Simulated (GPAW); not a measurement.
Write an ASE script for GPAW 26.7.0 that does the following.

```
Task                : single point
Functional          : PBE
Potentials or basis : GPAW PAW data sets (gpaw-data 1.2.1)
Cutoff              : 600 eV
Basis               : pw
k mesh              : 9 × 9 × 9
Occupations         : fermi-dirac, width 0.05 eV
Spin                : no spin polarisation
Maxiter             : 150
```

The system is AlPt.

```xyz
2
Lattice="3.0915 0.0000 0.0000 0.0000 3.0915 0.0000 0.0000 0.0000 3.0915" Properties=species:S:1:pos:R:3 pbc="T T T"
Pt    1.5652    1.6067    1.5169
Al   -0.0030   -0.0163    0.0119
```

The cell comes from a database or a generator and needn't be the stable form of this composition.

The cell isn't the ideal one: atoms moved at random, drawn with an rms of 0.05 Å.

One way to write it, as run:

run.py

```python
from ase import Atoms
from ase.dft.bandgap import bandgap
from ase.io import write
from ase.units import GPa
from gpaw import GPAW, PW

atoms = Atoms(['Pt', 'Al'],
              cell=[[3.091546, 0.0, 0.0],
                    [0.0, 3.091546, 0.0],
                    [0.0, 0.0, 3.091546]],
              scaled_positions=[[0.506285, 0.519695, 0.490674],
                                [-0.000984, -0.005282, 0.003854]],
              pbc=True)

calc = GPAW(mode=PW(600),
            xc='PBE',
            kpts={'size': (9, 9, 9), 'gamma': True},
            occupations={'name': 'fermi-dirac', 'width': 0.05},
            nbands=20,
            convergence={'density': 1e-05, 'energy': 1e-05},
            maxiter=150,
            txt='gpaw.txt')
atoms.calc = calc
energy = atoms.get_potential_energy()
forces = atoms.get_forces()
stress = atoms.get_stress()
calc.write('gs.gpw')
write('result.traj', atoms)
print(f'Energy: {energy:.6f} eV')
print('Forces (eV/A):')
print(forces.round(4))
print('Stress (GPa):', (stress / GPa).round(3))
print('Fermi level:', round(calc.get_fermi_level(), 4), 'eV')
print(f'Gap: {bandgap(calc)[0]:.4f} eV, direct: {bandgap(calc, direct=True)[0]:.4f} eV')
```

Potentials or basis: GPAW PAW data sets (gpaw-data 1.2.1), pw.

Launch:

```console
$ OMP_NUM_THREADS=1 python run.py
```

It gave:

```yaml
Pressure: 0.7 GPa
Largest_force: 0.358 eV/Å
Band_gap_on_the_k_mesh: none (metal or under the smearing width)
```

Run time: 120 s on 1 thread of Arm Neoverse V2 (shared host), peak memory 0.32 GiB.
